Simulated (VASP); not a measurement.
Runs of VASP 6.6.1 on SnS2. The cell holds a slab with vacuum, 3 atoms: a = 3.669 Å, b = 3.669 Å, c = 31.916 Å, α = 90.00°, β = 90.00°, γ = 120.00°. 

| cell | k mesh | smearing | gap on the mesh (eV) | largest force (eV/Å) |
| --- | --- | --- | --- | --- |
| the lower layer alone in the bilayer's cell | 9 × 9 × 1 | gaussian 0.05 eV | 1.63 | 0.01 |
| as given | 6 × 6 × 1 | gaussian 0.1 eV | (a) | 0.04 |
| the clean substrate in the cell of the map | 9 × 9 × 1 | gaussian 0.05 eV | 1.63 | 0.01 |
| as given | 9 × 9 × 1 | gaussian 0.02 eV | 1.65 | 0.05 |

Alike in all rows: task single point; level PBE+D3(BJ); potentials or basis VASP PAW PBE potentials, release 64 (S, Sn_d); no spin polarisation; cutoff (eV) 520.

Problem. Fill in the values left out.

Solution. (a) 1.59.

Caveats: spin-orbit coupling is left out, which moves the levels of the heavy elements.

A k mesh can miss the band edges, and the runs leave out spin-orbit coupling on Sn.

Run times: 4 timed runs behind this (PBE+D3(BJ) single point; inputs of 3 atoms) took 81 s to 2.7 min of wall time each, on one MPI rank of various AMD EPYC and Intel Xeon processors. Launch command: `mpirun -np 1 vasp_std > vasp.out`. The hosts were shared with other jobs, which can slow a run.
